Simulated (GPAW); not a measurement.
Write an ASE script for GPAW 26.7.0 that does the following.

```
Task                : relaxation of cell and atoms
Functional          : PBE
Dispersion          : D4
Potentials or basis : GPAW PAW data sets (gpaw-data 1.2.1)
Cutoff              : 600 eV
Basis               : pw
k mesh              : 9 × 9 × 5
Occupations         : fermi-dirac, width 0.05 eV
Spin                : no spin polarisation
Maxiter             : 150
Optimizer           : BFGS
Fmax                : 0.02 eV/Å
Max steps           : 100
Convergence         : density=1e-05 forces=0.0001
```

Zr:

```xyz
2
Lattice="3.2320 0.0000 0.0000 -1.6160 2.7990 0.0000 0.0000 0.0000 5.1470" Properties=species:S:1:pos:R:3 pbc="T T T"
Zr    1.6160    0.9330    3.8603
Zr    0.0000    1.8660    1.2868
```

The input as run:

run.py

```python
from ase import Atoms
from ase.calculators.mixing import SumCalculator
from ase.filters import FrechetCellFilter
from ase.io import write
from ase.optimize import BFGS
from dftd4.ase import DFTD4
from gpaw import GPAW, PW

atoms = Atoms(['Zr', 'Zr'],
              cell=[[3.232, 0.0, 0.0],
                    [-1.616, 2.798994105, 0.0],
                    [0.0, 0.0, 5.147]],
              scaled_positions=[[0.6666666667, 0.3333333333, 0.75],
                                [0.3333333333, 0.6666666667, 0.25]],
              pbc=True)

calc = GPAW(mode=PW(600),
            xc='PBE',
            kpts={'size': (9, 9, 5), 'gamma': True},
            occupations={'name': 'fermi-dirac', 'width': 0.05},
            nbands=24,
            convergence={'density': 1e-05, 'forces': 0.0001},
            maxiter=150,
            txt='gpaw.txt')
atoms.calc = SumCalculator([calc, DFTD4(method='pbe')])
opt = BFGS(FrechetCellFilter(atoms), trajectory='relax.traj', logfile='-')
done = opt.run(fmax=0.02, steps=100)
calc.write('gs.gpw')
write('result.traj', atoms)
print('Converged:', done)
print('Cell:', atoms.cell.cellpar().round(4))
print('Volume:', round(atoms.get_volume(), 4))
print(atoms.get_scaled_positions().round(5))
```

Potentials or basis: GPAW PAW data sets (gpaw-data 1.2.1), pw.

Run with:

```console
$ OMP_NUM_THREADS=1 python run.py
```

It gave:

The relaxed volume is 22.96 Å³/atom and the relaxed cell is a = 3.208 Å, b = 3.208 Å, c = 5.153 Å, α = 90.00°, β = 90.00°, γ = 120.00°. The space group after relaxing (to 0.05 Å) is P6_3/mmc (No. 194), the energy gained by relaxing is 1.4 meV/atom and the ionic steps are 5. The pressure after relaxing is 0.0 GPa. The band gap on the k mesh is none (metal or under the smearing width) and the dispersion energy per atom is -0.207 eV.

Caveat: the real-space grid changes only in steps as the cell moves; pairwise dispersion overbinds metals, which lowers pressure and volume.

Wall time 120 s on 1 thread of Arm Neoverse V1, with other jobs on the host, peak memory 0.29 GiB.
